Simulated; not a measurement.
# InP under changes of volume

One of the cells (25.728 Å³/atom); the others are scaled copies at fixed shape and fractional positions:

```
CELL_PARAMETERS angstrom
4.16811 0.00000 0.00000
-2.08406 3.60969 0.00000
0.00000 0.00000 6.83999
ATOMIC_POSITIONS crystal
In 0.33333 0.66667 0.00020
In 0.66667 0.33333 0.50020
P 0.33333 0.66667 0.37480
P 0.66667 0.33333 0.87480
```

Measurements of this composition are mostly on another form, of space group No. 216.

- Program: an electronic-structure code
- Functional: PBEsol
- Potentials or basis: built-in PAW
- Cutoff: 420 eV (not typed: the program's choice for these potentials)
- k mesh: 7 × 7 × 4
- Occupations: fermi-dirac, width 0.05 eV
- Spin: no spin polarisation

```csv
volume (Å³/atom),energy over the lowest point (meV/atom),pressure (GPa),gap on the mesh (eV),largest force (eV/Å)
24.184,12.50,3.6,0.90,0.013
24.699,3.73,1.9,0.79,0.007
25.213,0.00,0.4,0.67,0.002
25.728,0.79,-0.9,0.56,0.003
26.242,?,?,?,?
26.757,13.99,-3.1,0.34,0.011
27.272,25.58,-4.1,0.24,0.014
```

Task: What does the run at 26.242 Å³/atom give?

Result: Energy over the lowest point 5.59 meV/atom; pressure -2.1 GPa; gap on the mesh 0.45 eV; largest force 0.007 eV/Å.

Worked out: A Birch-Murnaghan fit of order 3 (a polynomial in V^(-2/3)) to the other rows has its minimum at 25.37 Å³/atom with B0 = V·E''(V) = 67 GPa and B' = 4.6 at fixed shape and positions, which overstates the stiffness. It gives 5.59 meV/atom at 26.242 Å³/atom, against the run's 5.59, and -dE/dV = -2.1 GPa, against -2.1. A straight line through the other rows of the gap, of slope -5.53 eV per unit of ln V (its deformation potential), gives 0.45 eV, against the run's 0.45.

Energies are extrapolated to zero smearing.

Caveats: odd divisions of the mesh miss points on the zone boundary, where band edges often lie, so the gap on the mesh can be too wide; spin-orbit coupling is left out, which moves the levels of the heavy elements; the PAW data sets come from PBE, with cores solved anew for the run's functional, which leaves a small shift of forces and pressure.

Timing: 7 timed runs behind this (PBEsol single point; inputs of 4 atoms) needed 2 to 2.9 s of wall time each (median 2.3 s), on 2 threads of Arm Neoverse V2. Launch command: `dft run input.yaml --threads 2 --pin off --max-ram 5120MiB --backend cpu --events-out ev --progress --plain --runs-dir out`. The hosts were shared with other jobs. The program was a development build.
